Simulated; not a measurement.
# Ta: the change of energy less free atoms and pressure with volume scale

Results calculated with an electronic-structure code, not measured. Periodic Kohn-Sham DFT of a crystal at fixed atoms, scaled to volume_scale times the given cell; pressure positive in compression, energy less spherical unpolarised free atoms, largest_vzz the field gradient of largest size among the nuclei.

The cell before it is scaled or strained (space group Fm-3m, No. 225):
```
Ta
1.0
      0.0000     2.1100     2.1100
      2.1100     0.0000     2.1100
      2.1100     2.1100     0.0000
Ta
1
Direct
  0.00000 0.00000 0.00000
```

Settings of every row: method all-electron LAPW; functional PBE; relativity scalar; k mesh 15x15x15; filling fermi-dirac; smearing width 0.08 eV; basis error target 0.5 meV/atom; nucleus gaussian.

Atom start moment: 0 on all atoms.

Limits: no spin-orbit coupling on heavy atoms.

| row | volume scale | V (Å³/atom) | energy less free atoms (eV/atom) | pressure (GPa) |
| --- | --- | --- | --- | --- |
| 1 | 0.94 | 17.661 | -9.4582 | 13.73 |
| 2 | 0.9405 | 17.67 | -9.459 | 13.604 |
| 3 | 0.96 | 18.036 | -9.4847 | 8.922 |
| 4 | 0.98 | 18.412 | -9.5004 | 4.548 |
| 5 | 0.99 | 18.6 | -9.5045 | 2.512 |
| 6 | 1 | 18.788 | -9.5063 | 0.569 |
| 7 | 1.01 | 18.976 | -9.5059 | -1.285 |
| 8 | 1.02 | 19.164 | ? | ? |
| 9 | 1.04 | 19.539 | -9.4922 | -6.358 |
| 10 | 1.06 | 19.915 | -9.4737 | -9.369 |

Question: what energy less free atoms and pressure should row 8 give?

Worked fit of energy less free atoms. Take u = (V_r/V)^(2/3) − 1 with V_r = 18.6 Å³ an atom, which is twice the finite (Eulerian) strain; such expansions in the strain, on which the Birch-Murnaghan equation of state is built, carry the rest volume and the bulk modulus. The shown rows have u = 0.03514, 0.03479, 0.02074, 0.0068, 0, -0.00668, -0.01325, -0.0323, -0.04452. Least squares give energy less free atoms = −9.50453 + 0.4356 × u + 25.208 × u² − 2.9 × u³ eV/atom; a parabola predicts inner rows, each left out in turn, worse (root mean square 5.4e-05 against 3.1e-05 eV/atom). All shown rows lie on it to the printed digit. Its lowest point lies at u = -0.0086, or V = 18.84 Å³ an atom, and the curvature there gives the bulk modulus at fixed shape and fractions, B = (4/9)(1 + u)² E″(u)/V = 188 GPa. The withheld row has u = -0.01972, so the fit gives −9.50453 + 0.4356 × (-0.01972) + 25.208 × (-0.01972)² − 2.9 × (-0.01972)³ = -9.5033 eV/atom.

The calculation gave -9.5033 eV/atom. The fit meets it to the printed digit.

Worked fit of pressure. Take u = (V_r/V)^(2/3) − 1 with V_r = 18.6 Å³ an atom, which is twice the finite (Eulerian) strain; such expansions in the strain, on which the Birch-Murnaghan equation of state is built, carry the rest volume and the bulk modulus. The shown rows have u = 0.03514, 0.03479, 0.02074, 0.0068, 0, -0.00668, -0.01325, -0.0323, -0.04452. Least squares give pressure = 2.5107 + 295.266 × u + 661.64 × u² + 538 × u³ GPa; a parabola predicts inner rows, each left out in turn, worse (root mean square 0.0082 against 0.0038 GPa). The rows lie off it by 0.003, -0.002, -0.002, -0.001, 0.001, 0.001, 0.002, -0.004, 0.002. The pressure vanishes at u = -0.0087, or V = 18.84 Å³ an atom, and there the bulk modulus at fixed shape and fractions is B = −V dP/dV = (2/3)(1 + u) dP/du = 188 GPa. The withheld row has u = -0.01972, so the fit gives 2.5107 + 295.266 × (-0.01972) + 661.64 × (-0.01972)² + 538 × (-0.01972)³ = -3.059 GPa.

The calculation gave -3.055 GPa. The fit lies 0.004 GPa (0.017 % of the column's range) below it; its largest miss of a shown row is 0.004 GPa.

Timing: 10 timed runs behind this took 8.4 to 18 s of wall time each (median 12 s), on one thread of Intel Xeon 6975P-C (Granite Rapids), where recorded. Some hosts were shared with other jobs. The program was a development build.
